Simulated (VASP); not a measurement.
Values are calculated unless marked as measured or tabulated.
# Does it matter? Symmetry (ISYM) in spin and orbital moments with spin-orbit coupling

In 15 series on 13 materials only this choice changed; each option is compared with the first row's run of the same material. Wanted: orbital moments along the spin within 0.02 muB; sizes of the spin moments within 0.02 muB; in other series: orbital moments along the spin within 0.004 muB; sizes of the spin moments within 0.02 muB.

| Symmetry (ISYM) | Runs | Within half of the tolerance | Further off | No result | Median time against the first row |
|---|---|---|---|---|---|
| -1 | 15 | 15 | 0 | 0 | 1 |
| 2 | 15 | 15 | 0 | 0 | 0.34 |

Times are compared on one kind of processor with the same number of cores, for runs of at least five seconds.

«2» saves the most among those that agree in at least nine runs of ten: its median run takes 0.34 of the first row's time. All of them give the same answer within the tolerance, so only the time decides.

Materials: Co, CoTi, CrCuO₂, CrO₂, Eu, EuO, FeO, FePt, MnO, MnO₂, MnS, NiO, Ni₃Al.

Time and hardware: 15 timed runs behind this took 19 min to 3.5 h of wall time each (median 64 min), on 4 to 8 MPI ranks of various AMD EPYC and Intel Xeon processors. Launch command of the longest: `mpirun -np 4 vasp_ncl > vasp.out`. The hosts were shared with other jobs.
